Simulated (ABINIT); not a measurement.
**CaF2 in ABINIT: the effect of functional**

CaF2:

```xyz
3
Lattice="3.7496 0.0000 0.0000 0.0000 3.7496 0.0000 0.0000 0.0000 3.0229" Properties=species:S:1:pos:R:3 pbc="T T T"
Ca    0.0000    0.0000    1.5114
F     1.8748    0.0000    0.0000
F     0.0000    1.8748    0.0000
```

The cell comes from a database or a generator and needn't be the stable form of this composition.

Alike in all runs:

* Program: ABINIT 10.8.3 (patched build)
* Task: band structure
* k mesh: 7 × 7 × 9
* Occupations: fermi-dirac, width 0.05 eV
* Spin: no spin polarisation

**Question.** One run gave: gap on the mesh 4.96 eV; pressure -8.3 GPa. Which functional did it use?
A. r2SCAN
B. PBEsol
C. PBE
D. LDA

**Answer.** D.

```csv
functional,potentials or basis,cutoff,gap on the mesh (eV),pressure (GPa)
PBE,JTH PAW PBE v2.0,626 eV,5.21,-0.4
LDA,JTH PAW LDA v2.0,626 eV,4.96,-8.3
PBEsol,JTH PAW PBE v2.0,626 eV,5.10,-4.0
r2SCAN,JTH PAW PBE v2.0,762 eV,5.87,-4.2
```

Caveats: the PAW data sets were made with another functional, which shifts forces and pressure a little (some runs).

A k mesh can miss the band edges.

Wall-clock times with 3 atoms in the input: LDA band structure, 40 s; PBE band structure, 45 s; PBEsol band structure, 50 s; r2SCAN band structure, 3.2 min. They ran on one thread of Intel Xeon Platinum 8488C (Sapphire Rapids). The times give a sense of scale, and aren't a controlled comparison. The hosts were shared with other jobs.
